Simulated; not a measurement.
Space group Pm-3m (No. 221). a = 2.842 Å, b = 2.842 Å, c = 2.842 Å, α = 90.00°, β = 90.00°, γ = 90.00°
```tsv
atom	site	symmetry	x	y	z
Zn	1b	m-3m	0.5000	0.5000	0.5000
Ni	1a	m-3m	0.0000	0.0000	0.0000
```

Equation of state of this ZnNi structure (not necessarily the ground state), with shape and atoms relaxed at each volume where symmetry leaves them free. It has no gap at any of these volumes. Method: DFT PBEsol, scalar-relativistic, plane waves, PAW.

Cutoff 420 eV; k points 14×14×14 on the computed 2-atom cell (Γ-centred); Gaussian smearing, width 0.10 eV; no spin polarisation.

```csv
V (Å³/atom),E − E(largest V) (meV/atom),P (GPa)
10.096,62.38,29.96
10.440,8.66,20.38
10.785,-26.20,12.37
11.129,-45.29,5.65
11.473,-51.14,0.01
11.817,-45.89,-4.72
12.161,-31.32,-8.69
12.620,0.00,-12.99
```

Problem. Fit a third-order Birch–Murnaghan equation to E(V).

Solution. V0 = 11.47 Å³/atom, B0 = 172 GPa, B0' = 4.8.

Timing: 5 of the runs behind this (inputs of 2 atoms) took 3 to 6.1 s of wall time each (median 3.1 s), on one thread of Arm Neoverse V1 or Arm Neoverse V2. The hosts were shared with other jobs. The program was a development build.
